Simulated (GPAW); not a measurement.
Runs of GPAW 26.7.0 on Fe2O3 (Hematite). It takes space group R-3c (No. 167, trigonal). The conventional cell has a = 5.038 Å, b = 5.038 Å, c = 13.772 Å, α = 90.00°, β = 90.00°, γ = 120.00°. Fe (site symmetry 3) has 6 O at 1.95 to 2.12 Å as nearest neighbours. O (site symmetry 2) is surrounded by 4 Fe at 1.95 to 2.12 Å. 

```tsv
task	level	potentials or basis	spin	U	k mesh	cutoff (eV)	smearing	kernel	eta	response ecut	domega0	response k mesh	grid spacing	mesh quality	gap on the mesh (eV)	pressure (GPa)	moment (μB)	largest force (eV/Å)
hyperfine couplings	PBE+U	GPAW PAW data sets (gpaw-data 1.2.1), pw	collinear, ferromagnetic start	Fe d U = 7 eV	7 × 7 × 7	800	fermi-dirac 0.05 eV	-	-	-	-	-	-	not flagged	2.50	(a)	20.00	(b)
energy-loss spectrum	BLYP	PAW data sets generated in the run's folder for this functional, pw	collinear, antiferromagnetic start	-	3 × 3 × 3	550	fermi-dirac 0.05 eV	RPA	0.3 eV	70 eV	0.1 eV	3 × 3 × 3	-	coarse	none	-	0.00	-
hyperfine couplings	LDA	the program's PAW data sets (release 1.2.1) made for this functional, lcao:dzp	collinear, ferromagnetic start	-	7 × 7 × 7	-	fermi-dirac 0.05 eV	-	-	-	-	-	0.16 Å	not flagged	none	-	10.88	(c)
hyperfine couplings	PBE+U	GPAW PAW data sets (gpaw-data 1.2.1), pw	collinear, ferrimagnetic start	Fe d U = 8 eV	7 × 7 × 7	800	fermi-dirac 0.05 eV	-	-	-	-	-	-	not flagged	3.60	13.6	0.00	0.72
single point	PBE+U	GPAW PAW data sets (gpaw-data 1.2.1), pw	collinear, ferromagnetic start	Fe d U = 5 eV	3 × 3 × 3	600	fermi-dirac 0.01 eV	-	-	-	-	-	-	coarse	1.66	9.6	20.00	0.46
```

Alike in all rows: cell as given.

Q: Fill in the values left out.

A: (a) 15.0; (b) 0.58; (c) 1.08.

Caveats: some runs use coarse meshes; the dipolar part lacks the spin inside other atoms' spheres (some runs); an odd mesh through Γ misses points on the zone boundary, where band edges often lie (some runs); semilocal functionals often make such compounds metallic where correlation or magnetic order opens a gap, which also shifts bond lengths (some runs); the highest transitions drop out of the frequency grid (some runs); the Lanczos chain is short for so many electrons, so humps in the spectrum may be artefacts (some runs); the real-space grid adds noise to forces (some runs); the basis of atomic orbitals isn't converged, which shifts pressures, moduli and gaps (some runs).

A gap of «none» marks a metal or a gap under the smearing width.

Not every run made on this cell is shown here.

Cost: 5 timed runs behind this (inputs of 10 atoms) needed 76 s to 22 min of wall time each (median 17 min), on one thread of Arm Neoverse V1 or Arm Neoverse V2. For example: PBE+U single point, 76 s. The hosts were shared with other jobs.
